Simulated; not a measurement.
Crystal: CuO (Tenorite).

```
CELL_PARAMETERS angstrom
2.34185 -1.71130 0.00000
2.34185 1.71130 0.00000
-0.85003 0.00000 5.05787
ATOMIC_POSITIONS crystal
Cu 0.50000 0.00000 0.50000
Cu 0.00000 0.50000 0.00000
O 0.41840 0.58160 0.75000
O 0.58160 0.41840 0.25000
```

| Property | Result |
| --- | --- |
| Program | unnamed code |
| Task | relaxation of cell and atoms |
| Functional | revPBE0 |
| Potentials or basis | built-in PAW |
| Cutoff | 420 eV (not typed: the program's choice for these potentials) |
| k mesh | 5 × 5 × 3 |
| Occupations | fermi-dirac, width 0.05 eV |
| Spin | no spin polarisation |

At the start: volume 10.13 Å³/atom.

Problem. How do energy, volume and symmetry change on relaxing?

Solution. It ends after 25 steps and the volume is 10.99 Å³/atom (+8.4 %); space group C2/c (No. 15, to 0.05 Å).

The path:
```csv
step,energy change (eV),largest force (eV/Å),volume (Å³)
1,0.0000,0.2571,40.54
2,-0.0206,0.2243,41.33
3,-0.0475,0.0387,42.62
4,-0.0541,0.0259,43.26
5,-0.0576,0.0125,42.79
6,-0.0576,0.0033,42.85
7,-0.0576,0.0003,42.87
8,-0.0779,0.0027,42.87
9,-0.0821,0.0014,43.25
10,-0.0826,0.0065,43.56
11,-0.0827,0.0037,43.54
12,-0.0874,0.0038,43.54
13,-0.0879,0.0006,43.65
14,-0.0878,0.0004,43.72
15,-0.0890,0.0008,43.72
16,-0.1084,0.0208,43.77
17,-0.1121,0.0140,43.98
18,-0.1128,0.0017,43.87
19,-0.1128,0.0018,43.89
20,-0.1154,0.0013,43.89
21,-0.1160,0.0003,43.93
22,-0.1160,0.0009,43.94
23,-0.1166,0.0009,43.94
24,-0.1166,0.0003,43.95
25,-0.1165,0.0004,43.95
```

Final structure:
```
Cu O
1.0
     2.06247   -2.07493    0.08478
     2.06247    2.07493    0.08478
    -0.56552    0.00000    5.11179
Cu O
2 2
Direct
  0.50000 0.00000 0.50000
  0.00000 0.50000 0.00000
  0.48165 0.51835 0.75000
  0.51835 0.48165 0.25000
```

Caveat: the k mesh is coarse (spacing up to 0.46 Å⁻¹), so the values aren't converged; the plane-wave basis is chosen anew once the cell has moved, so the energies of steps on either side of that aren't comparable; the pressure holds a Pulay correction of +0.6 GPa for the finite cutoff; the run has no spin polarisation; the PAW data sets come from PBE, with cores solved anew for the run's functional, which leaves a small shift of forces and pressure.

Timing: the revPBE0 cell relaxation behind this (4 atoms in its input) took 7.7 min on 2 threads of Intel Xeon Platinum 8581C (Emerald Rapids), with a peak memory of 1.1 GiB. The command was `dft run input.yaml --threads 2 --pin off --max-ram 5632MiB --backend cpu --events-out ev --progress --plain --runs-dir out`. The host was shared, so the time is rough. The program was a development build.
